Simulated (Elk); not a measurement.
AlN:

```
CELL_PARAMETERS angstrom
3.11300 0.00000 0.00000
-1.55650 2.69594 0.00000
0.00000 0.00000 4.98100
ATOMIC_POSITIONS crystal
Al 0.66667 0.33333 0.50000
Al 0.33333 0.66667 0.00000
N 0.66667 0.33333 0.88000
N 0.33333 0.66667 0.38000
```

Base run:

```yaml
Program: Elk 11.2.3 (patched build)
Functional: TB-mBJ
Potentials_or_basis: APW+lo
rgkmax: 8
k_mesh: 10 × 10 × 6
Occupations: fermi-dirac, width 0.05 eV
Spin: no spin polarisation
```

Its results: band gap on the k mesh 5.55 eV, direct.

The run is repeated on the same cell with these changes: functional from TB-mBJ to PBEsol. What comes out?

Band gap on the k mesh 4.14 eV, direct.

Caveats: some core charge leaks from the spheres; this is a model potential without an energy functional, so only levels have meaning (some runs).

Wall times with 4 atoms in the input: PBEsol band structure, 43 s; TB-mBJ band structure, 2 min. They ran on 8 threads of AMD EPYC 9R45 (Zen 5). This isn't a like-for-like benchmark. The hosts were shared with other jobs, which can slow a run.
